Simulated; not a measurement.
ZrPbO3:

```
Pb Zr O
1.0
     4.20893    0.00000    0.00000
     0.00000    4.20893    0.00000
     0.00000    0.00000    4.20893
Pb Zr O
1 1 3
Direct
  0.50000 0.50000 0.50000
  0.00000 0.00000 0.00000
  0.00000 0.50000 0.00000
  0.00000 0.00000 0.50000
  0.50000 0.00000 0.00000
```

The cell is a database's computed one.

```yaml
Program: an electronic-structure code
Task: relaxation of cell and atoms
Functional: r2SCAN
Potentials_or_basis: built-in PAW
Cutoff: "500 eV (not typed: the program's choice for these potentials)"
k_mesh: 6 × 6 × 6
Occupations: fermi-dirac, width 0.05 eV
Spin: no spin polarisation
```

At the start: volume 14.91 Å³/atom.

Task: How do energy, volume and symmetry change on relaxing?

Result: It ends after 5 steps and the volume is 14.39 Å³/atom (-3.5 %); space group Pm-3m (No. 221, to 0.05 Å).

The path:
| step | energy change (eV) | largest force (eV/Å) | volume (Å³) |
| --- | --- | --- | --- |
| 1 | 0.0000 | 0.0000 | 74.56 |
| 2 | -0.0350 | 0.0000 | 70.64 |
| 3 | -0.0478 | 0.0000 | 72.05 |
| 4 | -0.0479 | 0.0000 | 71.97 |
| 5 | -0.0468 | 0.0000 | 71.97 |

Final structure:
```
CELL_PARAMETERS angstrom
4.15955 0.00000 0.00000
0.00000 4.15955 0.00000
0.00000 0.00000 4.15955
ATOMIC_POSITIONS crystal
Pb 0.50000 0.50000 0.50000
Zr 0.00000 0.00000 0.00000
O 0.00000 0.50000 0.00000
O 0.00000 0.00000 0.50000
O 0.50000 0.00000 0.00000
```

Caveat: the plane-wave basis is chosen anew once the cell has moved, so the energies of steps on either side of that aren't comparable; the PAW data sets come from PBE, with cores solved anew for the run's functional, which leaves a small shift of forces and pressure.

Cost: a run of the r2SCAN cell relaxation behind this (5 atoms in its input) took 24 s on one thread of Intel Xeon at 2.3 GHz, with a peak memory of 0.58 GiB. Launch command: `dft run input.yaml --threads 1 --pin off --max-ram 3584MiB --backend cpu --events-out ev --progress --plain --runs-dir out`. The host was shared, so the time is rough. The program was a development build.
